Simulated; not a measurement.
# Zr3N4: a trial structure relaxed, part 2 of 2

Aim: relax Zr3N4 from this start, structure listed in a database for this formula (Pnma, No. 62), and see where it ends.

DFT r2SCAN, scalar-relativistic, plane waves, PAW.

### Step 3. The relaxation

File input.yaml:

```yaml
crystal:
  lattice:
    - [9.80181193, 0.0, 0.0]
    - [0.0, 3.28362182, 0.0]
    - [0.0, 0.0, 10.824134]
  atoms:
    - { symbol: Zr, position: [0.73089116, 0.25, 0.64732594] }
    - { symbol: Zr, position: [0.26910884, 0.75, 0.35267406] }
    - { symbol: Zr, position: [0.23089116, 0.25, 0.85267406] }
    - { symbol: Zr, position: [0.76910884, 0.75, 0.14732594] }
    - { symbol: Zr, position: [0.6067056, 0.25, 0.90637059] }
    - { symbol: Zr, position: [0.3932944, 0.75, 0.09362941] }
    - { symbol: Zr, position: [0.1067056, 0.25, 0.59362941] }
    - { symbol: Zr, position: [0.8932944, 0.75, 0.40637059] }
    - { symbol: Zr, position: [0.56901764, 0.25, 0.37530238] }
    - { symbol: Zr, position: [0.43098236, 0.75, 0.62469762] }
    - { symbol: Zr, position: [0.06901764, 0.25, 0.12469762] }
    - { symbol: Zr, position: [0.93098236, 0.75, 0.87530238] }
    - { symbol: "N", position: [0.39696789, 0.25, 0.97218418] }
    - { symbol: "N", position: [0.60303211, 0.75, 0.02781582] }
    - { symbol: "N", position: [0.89696789, 0.25, 0.52781582] }
    - { symbol: "N", position: [0.10303211, 0.75, 0.47218418] }
    - { symbol: "N", position: [0.00545562, 0.25, 0.77436158] }
    - { symbol: "N", position: [0.99454438, 0.75, 0.22563842] }
    - { symbol: "N", position: [0.50545562, 0.25, 0.72563842] }
    - { symbol: "N", position: [0.49454438, 0.75, 0.27436158] }
    - { symbol: "N", position: [0.85707694, 0.25, 0.01857753] }
    - { symbol: "N", position: [0.14292306, 0.75, 0.98142247] }
    - { symbol: "N", position: [0.35707694, 0.25, 0.48142247] }
    - { symbol: "N", position: [0.64292306, 0.75, 0.51857753] }
    - { symbol: "N", position: [0.73713614, 0.75, 0.78523085] }
    - { symbol: "N", position: [0.26286386, 0.25, 0.21476915] }
    - { symbol: "N", position: [0.23713614, 0.75, 0.71476915] }
    - { symbol: "N", position: [0.76286386, 0.25, 0.28523085] }
basis:
  ecutwfc: 500
kpoints:
  mp_grid: { grid: [4, 8, 4] }
hamiltonian:
  xc: r2scan
scf:
  occupations: { method: gaussian, width: 0.02 }
output:
  forces: true
  stress: true
  eigenvalues: true
relax:
  adjacent_minimum: "off"
  f_tol: 0.01
  max_steps: 80
  cell: { stress_tol: 0.05 }
```

Launch:

```bash
$ dft run input.yaml --threads 1 --pin off --max-ram 3072MiB --backend cpu --events-out ev --progress --plain --runs-dir out
```

The log of the run:

```text
Warning: RAYON_NUM_THREADS=1 ignored (pool sized by the plan → 1); use --threads N
Engine: dft, aarch64-unknown-linux-gnu
Pseudopotentials: kind: paw
Pseudopotential: Zr, paw, valence charge 12, recommended cutoff 500 eV (meta_gga), Zr.paw
Pseudopotential: N, paw, valence charge 5, recommended cutoff 500 eV (meta_gga), N.paw
Functional definition: r2SCAN
  parameter k0 = 0.174
  parameter k1 = 0.065
  parameter a1 = 4.9479
  exchange = r2scan_x(k0 = k0, k1 = k1, a1 = a1)
  correlation = r2scan_c
Crystal: 28 atoms, lattice volume = 348.380 Å³
Basis set: ecut = 500 eV, 8811 PW (Γ), exchange–correlation on 288×96×320 points (64 copies of the dense FFT grid, shifted against one another)
Bands: 140, of which v1, the nominal top of the filled ones, is band 112 counted from 1 (111 counted from 0)
Symmetry: 8 space group operations
Space group: Pnma (ITA 62), of the structure as read, at distance tolerance 7.0e-5 Å
k-points: 45 of 128
Non-local potential: Zr, projectors of the file, l = 0: 3, l = 1: 2, l = 2: 2, l = 3: 2
Non-local potential: N, projectors of the file, l = 0: 2, l = 1: 2, l = 2: 1
PAW form: soft (Blöchl's): semilocal exchange-correlation on the pseudo side does not see the compensation charge
PAW frozen core: Zr, regenerated for the run's functional (the file was generated under x = pbe(κ = 0.804, μ = 0.2195149727645171), c = pbe(β = 0.06672455060314922))
PAW frozen core: N, regenerated for the run's functional (the file was generated under x = pbe(κ = 0.804, μ = 0.2195149727645171), c = pbe(β = 0.06672455060314922))
PAW one-centre angular grid: Zr, 590 points (default); XC on 160 Gauss nodes
PAW one-centre angular grid: N, 302 points (default); XC on 160 Gauss nodes
Initial density: superposition of atomic densities (neutral atoms: chi_scale 0, normalization atom), corrected by the library's trained network
Initial wavefunctions: pseudopotential atomic-orbital guess
Functional: x = r2scan, c = r2scan; τ floored in thin density (d = 2e-4 eV/Å³)
SCF iter   1: F=—  HF=-56547.527922 eV  |F-HF|=—  |Δ(HF+E_count)|=         —  Δρ=1.63e-2  dr2=1.42e0  dr2_τ=2.13e0  ethr=1.77e-3  ⟨swp⟩=5.1  Hψ=22853  notcnv=0  defer=478
preconditioner: auto → Resta (q_TF=auto, 2.535 Å⁻¹)  ε∞=3.6  [insulator: Δε(μ)=1.576 eV  Ē_g=17.326 eV  σ=0.020 eV  W_gap=1.00  n_scr=92 (ndim 8)  ℏωp=28.1 eV  f_vac=0.001  D(μ)=0.00/eV (n_scr^D=0)  ε∞_Penn≈3.6]
SCF iter   2: F=—  HF=-56547.991506 eV  |F-HF|=—  |Δ(HF+E_count)|=   4.64e-1  Δρ=7.20e-3  dr2=7.96e-2  dr2_τ=4.87e-2  ethr=6.36e-4  ⟨swp⟩=2.0  Hψ=10346  notcnv=0  defer=1022
SCF iter   3: F=—  HF=-56547.995697 eV  |F-HF|=—  |Δ(HF+E_count)|=   4.19e-3  Δρ=3.37e-3  dr2=1.97e-2  dr2_τ=2.32e-3  ethr=3.55e-5  ⟨swp⟩=3.0  Hψ=10553  notcnv=0  defer=1022
SCF iter   4: F=—  HF=-56547.997186 eV  |F-HF|=—  |Δ(HF+E_count)|=   1.49e-3  Δρ=6.93e-4  dr2=1.39e-3  dr2_τ=3.26e-4  ethr=8.79e-6  ⟨swp⟩=2.8  Hψ=9952  notcnv=0  defer=1022
SCF iter   5: F=—  HF=-56547.997239 eV  |F-HF|=—  |Δ(HF+E_count)|=   5.37e-5  Δρ=2.44e-4  dr2=2.01e-4  dr2_τ=4.26e-5  ethr=6.20e-7  ⟨swp⟩=2.0  Hψ=8152  notcnv=0  defer=1022
SCF iter   6: F=—  HF=-56547.997242 eV  |F-HF|=—  |Δ(HF+E_count)|=   2.95e-6  Δρ=6.87e-5  dr2=1.27e-5  dr2_τ=1.76e-6  ethr=8.97e-8  ⟨swp⟩=2.0  Hψ=8066  notcnv=0  defer=1022
SCF iter   7: F=—  HF=-56547.997516 eV  |F-HF|=—  |Δ(HF+E_count)|=   2.73e-4  Δρ=1.83e-5  dr2=7.78e-7  dr2_τ=1.14e-7  ethr=5.68e-9  ⟨swp⟩=2.0  Hψ=8182  notcnv=0  defer=1022
SCF iter   8: F=—  HF=-56547.997516 eV  |F-HF|=—  |Δ(HF+E_count)|=   6.77e-7  Δρ=5.42e-6  dr2=1.03e-7  dr2_τ=1.27e-8  ethr=4.46e-11  ⟨swp⟩=11.4  Hψ=30539  notcnv=0
SCF iter   9: F=-56547.997516 eV  HF=-56547.997516 eV  |F-HF|=1.04e-8  |Δ(HF+E_count)|=   1.41e-8  Δρ=2.41e-6  dr2=2.14e-8  dr2_τ=2.85e-9  ethr=4.46e-11  ⟨swp⟩=4.0  Hψ=19101  notcnv=0
SCF 1 converged in 9 iterations: F = -56547.997516 eV  dr2 = 2.14e-8
relax step   1: F+E_penalty+E_count = -56547.99751628 eV  Δ(F+E_penalty+E_count) = +0.000e0 eV  max|allowed force component| = 2.673e-2 eV/Å  Δτ_max = 0.0000 Å  P = -0.446 GPa  Ω = 348.380 Å³  (9 SCF iters, dr2 threshold 1.00e-7 eV, accepted)
[... 12 lines left out ...]
relax step   2: F+E_penalty+E_count = -56547.99820851 eV  Δ(F+E_penalty+E_count) = -6.922e-4 eV  max|allowed force component| = 2.772e-2 eV/Å  Δτ_max = 0.0039 Å  P = +0.251 GPa  Ω = 347.361 Å³  energy of the carried Pulay correction = +5.941e-4 eV  (5 SCF iters, dr2 threshold 6.99e-7 eV, accepted)
[... 10 lines left out ...]
relax step   3: F+E_penalty+E_count = -56547.99912907 eV  Δ(F+E_penalty+E_count) = -9.206e-4 eV  max|allowed force component| = 1.497e-2 eV/Å  Δτ_max = 0.0021 Å  P = +0.039 GPa  Ω = 347.684 Å³  energy of the carried Pulay correction = +4.054e-4 eV  (5 SCF iters, dr2 threshold 5.55e-7 eV, accepted)
[... 13 lines left out ...]
relax step   4: F+E_penalty+E_count = -56547.99926075 eV  Δ(F+E_penalty+E_count) = -1.317e-4 eV  max|allowed force component| = 6.387e-3 eV/Å  Δτ_max = 0.0038 Å  P = -0.009 GPa  Ω = 347.827 Å³  energy of the carried Pulay correction = +3.222e-4 eV  (7 SCF iters, dr2 threshold 1.40e-8 eV, accepted)
[... 7 lines left out ...]
relax step   5: F+E_penalty+E_count = -56547.99892858 eV  Δ(F+E_penalty+E_count) = +3.322e-4 eV  max|allowed force component| = 6.386e-3 eV/Å  Δτ_max = 0.0000 Å  P = -0.009 GPa  Ω = 347.827 Å³  stress off target by 1.83e-2 GPa  SCF on the basis re-selected at this cell (its energy is not comparable with the rows above)  (4 SCF iters)
basis re-selected at this cell: Δ(F+E_penalty+E_count) = +3.322e-4 eV, ΔP = -0.000 GPa vs the last step (what re-selecting the basis moved, of the pressure what is left beyond the Pulay correction that the steps carried, after the strain that the cell walked since its last selection, with what the two solves' SCF thresholds leave and, on support functions, any second-order correction that the steps lacked; it is no measure of the basis error at this ecutwfc). This SCF's stress stands 1.83e-2 GPa from its target on what of the cell is left free (relax.cell.stress_tol is 5.00e-2 GPa) and its largest allowed force component is 6.39e-3 eV/Å (relax.f_tol is 1.00e-2 eV/Å): within both
SCF converged after 4 iterations
Free energy (F): -56547.998929 eV
Harris-Foulkes:  -56547.998929 eV  (|F-HF|=3.64e-11)
Internal energy: -56547.998929 eV  (E = F + TS)
E sigma→0 (E₀):  -56547.998929 eV
Fermi energy:    14.241875 eV
--- Per-component energies (eV) ---
  E_band       = -851.651820
  E_kinetic    = 6116.998354
  E_local      = -9478.225988  (includes V_loc(G=0)·N_el)
  E_nonlocal   = 1634.286903
  E_hartree    = 2915.439642
  E_xc         = -2851.226804
  E_vxc        = -3921.886299  (∫ρ·V_xc dr)
  E_paw        = -37695.954962  (= ΣΔE_a)
  E_vpaw       = -1260.231916  (= ΣTr[D̂ρ^β])
  E_aug_tail   = 0.000414  (compensation charges beyond the density's cutoff)
  E_vtau       = 226.527405  (kinetic-family band-sum trace: ∫τ·v_τ [+ j·A + Jᵃ·Aᵃ] dr)
  E_ewald      = -17186.866554
  E_core_change = -2.449933  (= ΣΔE_core)
  E_smearing   = -0.000000  (= −TS)
  E_closure    = 0.000000  (closes the sum)
  Σ components = -56547.998929   (vs F -56547.998929, Δ=0.00e0)
--- Forces (eV/Å), atoms counted from 1 ---
  atom   1  Zr    -0.00144709     0.00000000    -0.00638585
  atom   2  Zr     0.00144709    -0.00000000     0.00638585
  atom   3  Zr    -0.00144709    -0.00000000     0.00638585
  atom   4  Zr     0.00144709     0.00000000    -0.00638585
  atom   5  Zr     0.00310921    -0.00000000    -0.00439375
  atom   6  Zr    -0.00310921     0.00000000     0.00439375
  atom   7  Zr     0.00310921    -0.00000000     0.00439375
  atom   8  Zr    -0.00310921     0.00000000    -0.00439375
  atom   9  Zr    -0.00272897    -0.00000000     0.00528262
  atom  10  Zr     0.00272897     0.00000000    -0.00528262
  atom  11  Zr    -0.00272897     0.00000000    -0.00528262
  atom  12  Zr     0.00272897    -0.00000000     0.00528262
  atom  13  N     -0.00377499     0.00000000     0.00075335
  atom  14  N      0.00377499    -0.00000000    -0.00075335
  atom  15  N     -0.00377499     0.00000000    -0.00075335
  atom  16  N      0.00377499     0.00000000     0.00075335
  atom  17  N      0.00235315     0.00000000    -0.00059648
  atom  18  N     -0.00235315    -0.00000000     0.00059648
  atom  19  N      0.00235315    -0.00000000     0.00059648
  atom  20  N     -0.00235315     0.00000000    -0.00059648
  atom  21  N      0.00043716     0.00000000     0.00293195
  atom  22  N     -0.00043716    -0.00000000    -0.00293195
  atom  23  N      0.00043716    -0.00000000    -0.00293195
  atom  24  N     -0.00043716     0.00000000     0.00293195
  atom  25  N     -0.00469661     0.00000000     0.00178316
  atom  26  N      0.00469661    -0.00000000    -0.00178316
  atom  27  N     -0.00469661     0.00000000    -0.00178316
  atom  28  N      0.00469661    -0.00000000     0.00178316
  max |Σ_I F_I| component: 1.63e-18 eV/Å
--- Stress (GPa, compression-positive) ---
       -0.002295       0.000000      -0.000000
        0.000000      -0.006243      -0.000000
       -0.000000      -0.000000      -0.018279
  P = ⅓ Tr σ = -0.0089 GPa (-0.089 kbar)
--- Band table (eV; the first three rows and the last of 45) ---
  k-point 0: bands = ["-36.5907", "-36.5843", "-36.5809", "-36.5803", "-36.4181", "-36.4100", "-36.3787", "-36.3739", "-36.2630", "-36.2603", "-36.2407", "-36.2395", "-14.4877", "-14.3592", "-14.2906", "-14.2397", "-14.1815", "-14.1580", "-14.1361", "-14.0906", "-13.9950", "-13.9722", "-13.9383", "-13.8829", "-13.8426", "-13.7433", "-13.7422", "-13.7129", "-13.7087", "-13.7004", "-13.6994", "-13.6549", "-13.6491", "-13.6444", "-13.6409", "-13.6318", "-13.6163", "-13.6003", "-13.5987", "-13.5656", "-13.5522", "-13.5329", "-13.5274", "-13.5105", "-13.4302", "-13.4181", "-13.3880", "-13.3816", "-1.6844", "-0.7961", "-0.7433", "-0.7281", "-0.6731", "-0.5005", "-0.4636", "-0.3615", "-0.1941", "-0.0613", "0.1491", "0.1782", "0.3329", "0.3471", "0.6116", "0.6466", "7.9696", "8.3620", "8.7279", "8.7920", "8.9808", "8.9962", "9.0258", "9.1967", "9.2120", "9.4093", "9.6068", "9.6528", "9.6682", "9.8172", "9.8691", "9.8703", "10.0488", "10.1160", "10.1611", "10.2242", "10.2309", "10.2373", "10.4202", "10.4923", "10.5070", "10.5376", "10.5402", "10.7877", "11.0164", "11.0384", "11.2334", "11.3271", "11.4145", "11.5885", "11.6308", "11.6418", "11.7275", "11.8612", "11.8727", "12.1069", "12.6982", "12.7570", "12.7681", "12.8797", "12.9812", "13.0987", "13.1975", "13.5308", "14.9919", "15.1255", "15.1544", "15.6280", "15.9083", "16.3601", "16.5214", "16.6456", "16.9304", "16.9597", "17.0271", "17.3080", "17.3494", "17.4077", "17.4396", "17.4558", "17.4845", "17.6841", "17.7376", "17.9031", "18.0807", "18.1388", "18.1697", "18.2762", "18.2788", "18.2971", "18.3292", "18.3615"]
[... 3 lines left out ...]
--- Relaxed structure (4 steps of the walk, 4 accepted, 1 SCFs on fresh bases) ---
  F+E_penalty+E_count = -56547.99892858 eV   max|allowed force component| = 6.386e-3 eV/Å   (the final SCF, on the basis selected at the relaxed cell)
  cell:  # Å, volume = 347.8267 Å³
    - [9.796570598297732, -5.239936256803444e-36, 6.036415852864448e-34]
    - [-1.755386570475538e-36, 3.282085951025828, -3.370342215313033e-35]
    - [4.999509799814483e-34, -1.110999919119953e-34, 10.817799587581787]
  atoms:
    - { symbol: Zr, position: [0.7308810398257695, 0.25, 0.6471882013910109] }
    - { symbol: Zr, position: [0.26911896017423037, 0.7499999999999999, 0.35281179860898887] }
    - { symbol: Zr, position: [0.23088103982576957, 0.25, 0.8528117986089888] }
    - { symbol: Zr, position: [0.7691189601742303, 0.7499999999999999, 0.14718820139101102] }
    - { symbol: Zr, position: [0.6069244208446418, 0.25, 0.9065140770516621] }
    - { symbol: Zr, position: [0.39307557915535785, 0.7499999999999999, 0.0934859229483377] }
    - { symbol: Zr, position: [0.106924420844642, 0.25, 0.5934859229483377] }
    - { symbol: Zr, position: [0.8930755791553577, 0.7499999999999999, 0.4065140770516622] }
    - { symbol: Zr, position: [0.5690750332267372, 0.25, 0.37512061866025365] }
    - { symbol: Zr, position: [0.4309249667732625, 0.7499999999999999, 0.6248793813397462] }
    - { symbol: Zr, position: [0.06907503322673746, 0.25, 0.1248793813397463] }
    - { symbol: Zr, position: [0.9309249667732624, 0.7499999999999999, 0.8751206186602537] }
    - { symbol: N, position: [0.39703363294266825, 0.25, 0.9722752658807635] }
    - { symbol: N, position: [0.6029663670573316, 0.7499999999999999, 0.027724734119236257] }
    - { symbol: N, position: [0.897033632942668, 0.25, 0.5277247341192361] }
    - { symbol: N, position: [0.10296636705733173, 0.7499999999999999, 0.4722752658807636] }
    - { symbol: N, position: [0.00591428287251188, 0.25, 0.7744694126906083] }
    - { symbol: N, position: [0.9940857171274879, 0.7499999999999999, 0.22553058730939157] }
    - { symbol: N, position: [0.5059142828725117, 0.25, 0.7255305873093914] }
    - { symbol: N, position: [0.4940857171274881, 0.7499999999999999, 0.2744694126906083] }
    - { symbol: N, position: [0.856734009382316, 0.25, 0.018151807472853436] }
    - { symbol: N, position: [0.14326599061768375, 0.7499999999999999, 0.9818481925271464] }
    - { symbol: N, position: [0.3567340093823161, 0.25, 0.48184819252714645] }
    - { symbol: N, position: [0.6432659906176835, 0.7499999999999999, 0.5181518074728533] }
    - { symbol: N, position: [0.7375775789755411, 0.7499999999999999, 0.784869723473892] }
    - { symbol: N, position: [0.2624224210244588, 0.25, 0.21513027652610772] }
    - { symbol: N, position: [0.23757757897554113, 0.7499999999999999, 0.7151302765261076] }
    - { symbol: N, position: [0.7624224210244587, 0.25, 0.2848697234738921] }
```

It took 22 min on 1 thread of Arm Neoverse V2, shared host; peak memory 2.3 GiB.

The steps of the relaxation:

| step | E - E(step 1) (eV/cell) | largest force component (eV/Å) | pressure (GPa) | volume (Å³) |
| --- | --- | --- | --- | --- |
| 1 | 0.0000 | 0.0267 | -0.45 | 348.38 |
| 2 | -0.0007 | 0.0277 | 0.25 | 347.36 |
| 3 | -0.0016 | 0.0150 | 0.04 | 347.68 |
| 4 | -0.0017 | 0.0064 | -0.01 | 347.83 |
| 5 | -0.0014 | 0.0064 | -0.01 | 347.83 |

Step 1 is the start. Step 5 repeats the geometry before it on a plane-wave basis chosen anew for that cell, so its energy need not be comparable with the rows above.

|  | before | after | change |
| --- | --- | --- | --- |
| a (Å) | 9.802 | 9.797 | -0.1 % |
| b (Å) | 3.284 | 3.282 | 0.0 % |
| c (Å) | 10.824 | 10.818 | -0.1 % |
| volume (Å³/atom) | 12.44 | 12.42 | -0.2 % |
| shortest distance (Å) | 2.079 | 2.078 | 0.0 % |
| space group (0.01 Å) | Pnma | Pnma | same |

Forces and stress were held to the start's 8 operations: a distortion of lower symmetry was not tested.

### Step 4. Results

What follows sums up all 2 parts. Changes of volume or cell count from the first structure of part 1.

Formation energies count from the elements, computed with the same settings in runs not shown here.

| quantity | value |
| --- | --- |
| cell | a = 9.797 Å, b = 3.282 Å, c = 10.818 Å, α = 90.00°, β = 90.00°, γ = 90.00° |
| space group | Pnma (No. 62) |
| volume | 12.42 Å³/atom |
| gap on the mesh | 1.42 eV |
| formation energy from the elements | -1.812 eV/atom |

In words: The space group stayed Pnma, and from the first guess the volume went from 12.44 to 12.42 Å³/atom. With -1.81 eV/atom it lies under the elements, which doesn't yet make it stable against other compounds of them.

These are semilocal Kohn-Sham gaps, which aren't the measured quantity. Such gaps usually fall short of the measured ones.
